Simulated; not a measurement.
**TiPd2: the effect of functional**

TiPd2:

```
CELL_PARAMETERS angstrom
-1.63740 1.63740 4.38823
1.63740 -1.63740 4.38823
1.63740 1.63740 -4.38823
ATOMIC_POSITIONS crystal
Pd 0.34314 0.34314 0.00000
Pd 0.65687 0.65687 0.00000
Ti 0.00000 0.00000 0.00000
```

The cell comes from a database or a generator and needn't be the stable form of this composition.

Alike in all runs:

```yaml
Program: an electronic-structure code
Task: band structure
Potentials_or_basis: all-electron LAPW, scalar-relativistic
Cutoff: 247 eV (chosen from the basis error)
Basis_error_allowed: 0.002 eV/atom
k_mesh: 11 × 11 × 11
Occupations: fermi-dirac, width 0.05 eV
Spin: no spin polarisation
```

| functional | pressure (GPa) | largest force (eV/Å) |
| --- | --- | --- |
| PBEsol | ? | ? |
| LDA | -13.2 | 0.15 |
| r2SCAN | -4.9 | 0.06 |

Question: What does the run with functional PBEsol give?

Answer: Pressure -8.3 GPa; largest force 0.08 eV/Å.

Wall time of the runs with 3 atoms in the input: LDA band structure, 31 s; PBEsol band structure, 31 s; r2SCAN band structure, 36 s. They ran on 2 threads of Intel Xeon Platinum 8488C (Sapphire Rapids). Each time covers all that its run computed. The hosts were shared, and the program was a development build.
